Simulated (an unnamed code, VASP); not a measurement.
RbCl in VASP and in the unnamed code

```
Rb Cl
1.0
     3.78402    0.00000    0.00000
     0.00000    3.78402    0.00000
     0.00000    0.00000    3.78402
Rb Cl
1 1
Cartesian
  0.0000 0.0000 0.0000
  1.8920 1.8920 1.8920
```

Measurements of this composition are mostly on another form, of space group No. 225.

Alike in both runs: functional LDA; k mesh 6 × 6 × 6; occupations gaussian, width 0.02 eV; no spin polarisation.

The unnamed code relaxed the structure, and its values are those at the end. VASP's run is a single point on that final structure, the one shown.

|  | VASP | unnamed code |
| --- | --- | --- |
| version | VASP 6.6.1 | unnamed code |
| potentials or method | VASP PAW LDA potentials, release 64 (Rb_sv, Cl) | scalar-relativistic, plane waves, PAW |
| plane-wave cutoff (eV) | 520 | 420 |
| valence electrons in the cell | 16 | 16 |

|  | VASP | unnamed code | unnamed code less VASP |
| --- | --- | --- | --- |
| gap on the k mesh at the Fermi level (eV) | 5.12 | 5.11 | -0.013 |
| least direct gap on the mesh (eV) | 5.19 | 5.18 | -0.014 |
| pressure (GPa) | 0.1 | 0.0 | -0.06 |

A k mesh can miss the band edges. LDA gaps usually lie below the measured ones, often by a third to a half.

How long it took:

|  | VASP | unnamed code |
| --- | --- | --- |
| wall time | not given | 1.9 s |
| run on | 1 core | 2 threads |
| processor | Intel Xeon Platinum 8488C (Sapphire Rapids) | not recorded |
| launch command | `mpirun -np 1 vasp_std > vasp.out` | `dft run input.yaml --threads 2 --pin off --max-ram 5120MiB --backend cpu --events-out ev --progress --plain --runs-dir out` |

Each time is that of a single run on a shared host, so it is rough. The unnamed code's time covers its whole relaxation, of 4 steps. The unnamed code was a development build.
